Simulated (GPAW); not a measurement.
The system is Zn.

```
CELL_PARAMETERS angstrom
2.67000 0.00000 0.00000
-1.33500 2.31229 0.00000
0.00000 0.00000 4.96600
ATOMIC_POSITIONS crystal
Zn 0.66667 0.33333 0.75000
Zn 0.33333 0.66667 0.25000
```

| Quantity | Value |
| --- | --- |
| Program | GPAW 26.7.0 |
| Task | relaxation of cell and atoms |
| Functional | LDA |
| Potentials or basis | the program's PAW data sets (release 1.2.1) made for this functional |
| Cutoff | 600 eV |
| Basis | pw |
| k mesh | 8 × 8 × 4 |
| Occupations | fermi-dirac, width 0.05 eV |
| Spin | no spin polarisation |

At the start: pressure -9.3 GPa; volume 15.33 Å³/atom.

How do energy, volume and symmetry change on relaxing?

Over 30 steps the energy falls by 88.8 meV/atom and the volume is 13.29 Å³/atom (-13.3 %); space group P6_3/mmc (No. 194, to 0.05 Å).

Step by step:
| step | energy change (eV) | largest force (eV/Å) | pressure (GPa) | volume (Å³) |
| --- | --- | --- | --- | --- |
| 1 | 0.0000 | 0.0000 | -9.31 | 30.66 |
| 2 | -0.0227 | 0.0000 | -8.59 | 30.25 |
| 3 | -0.0599 | 0.0000 | -7.04 | 29.49 |
| 4 | -0.0972 | 0.0000 | -4.50 | 28.47 |
| 5 | -0.1196 | 0.0001 | -0.93 | 27.33 |
| 6 | -0.1209 | 0.0000 | 3.15 | 26.27 |
| 7 | -0.1220 | 0.0000 | 3.01 | 26.30 |
| 8 | -0.1241 | 0.0000 | 2.74 | 26.35 |
| 9 | -0.1270 | 0.0000 | 2.35 | 26.42 |
| 10 | -0.1301 | 0.0000 | 1.86 | 26.51 |
| 11 | -0.1332 | 0.0000 | 1.29 | 26.62 |
| 12 | -0.1359 | 0.0000 | 0.66 | 26.73 |
| 13 | -0.1384 | 0.0000 | -0.03 | 26.85 |
| 14 | -0.1417 | 0.0000 | -0.80 | 26.96 |
| 15 | -0.1467 | 0.0000 | -1.51 | 27.05 |
| 16 | -0.1526 | 0.0000 | -1.94 | 27.11 |
| 17 | -0.1580 | 0.0000 | -2.00 | 27.11 |
| 18 | -0.1665 | 0.0000 | -1.68 | 27.03 |
| 19 | -0.1751 | 0.0000 | -1.13 | 26.87 |
| 20 | -0.1770 | 0.0000 | -0.19 | 26.63 |
| 21 | -0.1771 | 0.0000 | -0.18 | 26.63 |
| 22 | -0.1771 | 0.0000 | -0.17 | 26.63 |
| 23 | -0.1772 | 0.0000 | -0.15 | 26.62 |
| 24 | -0.1772 | 0.0000 | -0.13 | 26.62 |
| 25 | -0.1773 | 0.0000 | -0.11 | 26.61 |
| 26 | -0.1774 | 0.0000 | -0.08 | 26.60 |
| 27 | -0.1775 | 0.0000 | -0.05 | 26.60 |
| 28 | -0.1775 | 0.0000 | -0.01 | 26.59 |
| 29 | -0.1776 | 0.0000 | 0.03 | 26.58 |
| 30 | -0.1776 | 0.0000 | 0.06 | 26.57 |

Final structure:
```
CELL_PARAMETERS angstrom
2.64081 0.00000 0.00000
-1.32040 2.28701 0.00000
0.00000 0.00000 4.39984
ATOMIC_POSITIONS crystal
Zn 0.66667 0.33333 0.75000
Zn 0.33333 0.66667 0.25000
```

Caveat: the real-space grid changes only in steps as the cell moves; the volume moved by -13 % from the deposited cell, more than functionals usually miss.

A run of the LDA cell relaxation behind this (2 atoms in its input) needed 4.7 min (wall time) on one thread of Arm Neoverse V1. The host was shared with other jobs.
